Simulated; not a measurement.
TaSe2:

```
CELL_PARAMETERS angstrom
3.50985 0.00000 0.00000
-1.75492 3.03962 0.00000
0.00000 0.00000 6.59960
ATOMIC_POSITIONS crystal
Ta 0.00000 0.00000 0.00000
Se 0.33333 0.66667 0.24661
Se 0.66667 0.33333 0.75339
```

The cell is a database's computed one.

- Program: an electronic-structure code
- Task: relaxation of cell and atoms
- Functional: PBE
- Potentials or basis: built-in PAW
- Cutoff: 420 eV (not typed: the program's choice for these potentials)
- k mesh: 9 × 9 × 4
- Occupations: fermi-dirac, width 0.05 eV
- Spin: no spin polarisation

At the start: volume 23.47 Å³/atom.

Q: How do energy, volume and symmetry change on relaxing?

A: It ends after 6 steps and the volume is 24.11 Å³/atom (+2.7 %); space group P-3m1 (No. 164, to 0.05 Å).

Step by step:
```tsv
step	energy change (eV)	largest force (eV/Å)	volume (Å³)
1	0.0000	0.3030	70.41
2	-0.0090	0.0058	70.55
3	-0.0102	0.0141	70.99
4	-0.0110	0.0066	71.89
5	-0.0110	0.0004	72.34
6	-0.0114	0.0005	72.34
```

Final structure:
```cif
data_structure
_symmetry_space_group_name_H-M 'P 1'
_symmetry_Int_Tables_number 1
_cell_length_a 3.4935
_cell_length_b 3.4935
_cell_length_c 6.8444
_cell_angle_alpha 90.000
_cell_angle_beta 90.000
_cell_angle_gamma 120.000
_cell_volume 72.34
loop_
_atom_site_label
_atom_site_type_symbol
_atom_site_fract_x
_atom_site_fract_y
_atom_site_fract_z
_atom_site_occupancy
Ta1 Ta 0.00000 0.00000 0.00000 1
Se1 Se 0.33333 0.66667 0.24237 1
Se2 Se 0.66667 0.33333 0.75763 1
```

Caveat: the plane-wave basis is chosen anew once the cell has moved, so the energies of steps on either side of that aren't comparable; this functional lacks dispersion, which binds the layers, so the pressure and a relaxed spacing across them are unreliable.

The PBE cell relaxation behind this (3 atoms in its input) took 7.7 s on 2 threads of Intel Xeon 6975P-C (Granite Rapids), with a peak memory of 0.44 GiB. Launch command: `dft run input.yaml --threads 2 --pin off --max-ram 5632MiB --backend cpu --events-out ev --progress --plain --runs-dir out`. The host was shared, so the time is rough. The program was a development build.
